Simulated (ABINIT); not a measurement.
The system is AlAs.

```
CELL_PARAMETERS angstrom
4.00239 0.00000 0.00000
-2.00120 3.46617 0.00000
0.00000 0.00000 6.57780
ATOMIC_POSITIONS crystal
As 0.66667 0.33333 0.87532
As 0.33333 0.66667 0.37532
Al 0.66667 0.33333 0.50068
Al 0.33333 0.66667 0.00068
```

Measurements of this composition are mostly on another form, of space group No. 216.

Base run:

- Program: ABINIT 10.8.3 (patched build)
- Functional: PBEsol
- Potentials or basis: JTH PAW PBE v2.0
- Cutoff: 408 eV
- k mesh: 8 × 8 × 4
- Occupations: fermi-dirac, width 0.05 eV
- Spin: no spin polarisation

Its results: band gap on the k mesh 1.66 eV, indirect (least direct gap 1.71 eV); pressure 0.2 GPa; largest force 0.007 eV/Å.

**Question.** The run is repeated on the same cell with these changes: functional from PBEsol to r2SCAN; cutoff from 408 eV to 490 eV; fine-grid cutoff from 816.342 eV to 979.61 eV. What comes out?

**Answer.** Band gap on the k mesh 2.12 eV, indirect (least direct gap 2.27 eV); pressure 0.1 GPa; largest force 0.011 eV/Å.

Caveats: the PAW data sets were made with another functional, which shifts forces and pressure a little.

Wall times with 4 atoms in the input: PBEsol band structure, 2.3 min; r2SCAN band structure, 7.5 min. They ran on one thread of Arm Neoverse V1. Launch command: `abinit run.abi > log 2>&1`. Each time covers all that its run computed. The hosts were shared, so the times are rough.
